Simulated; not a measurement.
## YSb2: what symmetry allows forces and stress to be

```xyz
3
Lattice="1.6850 -2.9471 0.0000 1.6850 2.9471 0.0000 0.0000 0.0000 7.6697" Properties=species:S:1:pos:R:3 pbc="T T T"
Y     0.0000    0.0000    0.0000
Sb    0.8425   -1.4735    5.0926
Sb    0.8425    1.4735    2.5771
```

Theory: DFT PBEsol, scalar-relativistic, plane waves, PAW.

Settings: cutoff 420 eV, Γ-centred mesh 14×14×6 on the computed 3-atom cell, Gaussian smearing of 0.10 eV; no spin polarisation.

This distorted cell has space group C222, with 4 operations.

**Question.** Without a calculation: in which directions can each atom feel a force?

**Answer.** A force must be left unchanged by every operation that keeps its atom in place, so it lies in the space that those operations leave fixed. Atoms that the group maps onto each other feel forces of one size.
| atom | site symmetry | operations at the site | equivalent to atom | allowed force (Cartesian) |
| --- | --- | --- | --- | --- |
| Y1 | 222 | 4 | 1 | none |
| Sb2 | ..2 | 2 | 2 | along (0.00, 0.00, 1.00) |
| Sb3 | ..2 | 2 | 2 | along (0.00, 0.00, 1.00) |

That leaves 1 independent force component of 9. A relaxation in this cell that keeps the symmetry moves the atoms in these directions alone.

**Question.** And the stress tensor?

**Answer.** It must be invariant under the point group, which leaves 3 independent components: yz, xz, xy vanish.

**Question.** Do the computed values obey this?

**Answer.** Yes. Forces (eV/Å):
```
Y1   0.000  0.000  0.000
Sb2  0.000  0.000  0.742
Sb3  0.000  0.000 -0.742
```

Stress (GPa, compression positive, xx yy zz yz xz xy): 7.09 4.20 -0.63 0.00 0.00 0.00. The program imposes the same operations on density, forces and stress, so this confirms the analysis and is no independent test of the calculation.

Cost: the PBEsol single point behind this (3 atoms in its input) took 41 s on one thread (processor not recorded). The command was `dft run input.yaml --threads 1 --pin off --max-ram 1331MiB --backend cpu --events-out ev --progress --plain --runs-dir out`. The program was a development build.
